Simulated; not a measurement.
Wanted: the native input for a run.

| Quantity | Value |
| --- | --- |
| Task | optical spectrum |
| Functional | BLYP |
| Dispersion | D3(BJ) |
| Potentials or basis | built-in PAW |
| Cutoff | 420 eV (not typed: the program's choice for these potentials) |
| k mesh | 7 × 7 × 7 |
| Occupations | gaussian, width 0.02 eV |
| Spin | collinear spin, ferromagnetic start |
| Starting moments | [0.5, 0.0] μB |
| Broadening | 0.2 eV |

The system is SnSb.

```
Sb Sn
1.0
     3.80331    0.00000    0.00000
     0.00000    3.80331    0.00000
     0.00000    0.00000    3.80331
Sb Sn
1 1
Direct
  0.00000 0.00000 0.00000
  0.50000 0.50000 0.50000
```

Measurements of this composition are mostly on another form, of space group No. 166.

One way to write it, as run:

input.yaml

```yaml
crystal:
  lattice:
    - [3.803308, 0.0, 0.0]
    - [0.0, 3.803308, 0.0]
    - [0.0, 0.0, 3.803308]
  atoms:
    - { symbol: Sb, position: [0.0, 0.0, 0.0], spin: 0.5 }
    - { symbol: Sn, position: [0.5, 0.5, 0.5] }
hamiltonian:
  xc: blyp
  pseudopotentials: { kind: paw }
  dispersion: d3bj
magnetization:
  spin_polarized: true
kpoints:
  mp_grid: { grid: [7, 7, 7] }
scf:
  occupations: { method: gaussian, width: 0.02 }
  n_extra_bands: 12
output:
  eigenvalues: true
  optics: { e_range: [0, 14], sigma: 0.2, nscf_kmesh: { grid: [10, 10, 10] } }
```

Potentials or basis: built-in PAW.

Launch:

```console
$ dft run input.yaml --threads 1 --pin off --max-ram 2560MiB --backend cpu --events-out ev --progress --plain --runs-dir out
```

Results of the run:

```
Band gap on the k mesh : none (metal or under the smearing width)
Net moment             : 0.00 μB per cell
Absolute moment        : 0.00 μB per cell
```

Caveat: spectra need much finer meshes, so this one isn't converged; independent-particle spectra lack excitons; the intraband (Drude) part of a metal's response may be missing; the starting moments weren't kept.

It took 2.4 min on 1 thread of Arm Neoverse V2, with other jobs on the host, peak memory 0.92 GiB.
